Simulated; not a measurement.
The system is BaO.

```
Ba O
1.0
     0.00000    2.75000    2.75000
     2.75000    0.00000    2.75000
     2.75000    2.75000    0.00000
Ba O
1 1
Direct
  0.00000 0.00000 0.00000
  0.50000 0.50000 0.50000
```

Program: an electronic-structure code. Alike in all runs: task band structure; potentials or basis built-in PAW; cell as given; smearing fermi-dirac 0.05 eV.

Question: Order these runs on this cell by their band gap on the k mesh, lowest first.
A. level LDA; spin SOC, no magnetisation; k mesh 6 × 6 × 6; cutoff (eV) 420
B. level r2SCAN; spin off; k mesh 8 × 8 × 8; cutoff (eV) 500
C. level revPBE; spin off; k mesh 8 × 8 × 8; cutoff (eV) 420

Answer: A (1.78 eV), C (2.06 eV), B (2.29 eV).

Caveats: spin-orbit coupling is left out, which moves the levels of the heavy elements (some runs).

Runs at the PBE level aren't shown here.

Cost: 3 timed runs behind this (inputs of 2 atoms) took 0.63 to 2.5 s of wall time each, on 2 threads of AMD EPYC 9R45 (Zen 5). The hosts were shared, so the times are rough. The program was a development build.
